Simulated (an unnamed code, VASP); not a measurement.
## Al3Ni2 in VASP and in the unnamed code

```xyz
5
Lattice="3.9942 0.0000 0.0000 -1.9971 3.4591 0.0000 0.0000 0.0000 4.8809" Properties=species:S:1:pos:R:3 pbc="T T T"
Al    0.0000    0.0000    0.0000
Al    0.0000    2.3061    3.1632
Al    1.9971    1.1530    1.7177
Ni    0.0000    2.3061    0.7154
Ni    1.9971    1.1530    4.1655
```

The cell comes from a database or a generator and needn't be the stable form of this composition.

Alike in both runs: task relaxation of cell and atoms; functional PBE; k mesh 6 × 6 × 4; occupations gaussian, width 0.1 eV; no spin polarisation.

|  | VASP | unnamed code |
| --- | --- | --- |
| version | VASP 6.6.1 | unnamed code |
| potentials or method | VASP PAW PBE potentials, release 64 (Al, Ni) | scalar-relativistic, plane waves, PAW |
| plane-wave cutoff (eV) | 600 | 420 |
| valence electrons in the cell | 29 | 45 |

|  | VASP | unnamed code | unnamed code less VASP |
| --- | --- | --- | --- |
| gap on the k mesh at the Fermi level, each at its own relaxed structure (eV) | none | none | - |
| relaxed volume (Å³/atom) | 13.89 | 13.89 | 0.000 |
| relaxed cell length with the largest relative difference (Å) | 4.883 | 4.882 | -0.0008 |
| energy change over the relaxation (meV/atom) | -7 | -7 | -0.1 |

A gap of «none» marks a metal or a gap that the smearing closes. The two sets of potentials don't hold the same shells in valence. The unnamed code warned: «structure_snapped_to_symmetry».

Spin polarisation is off, so any magnetic state and its effect on volume and gap are missing.
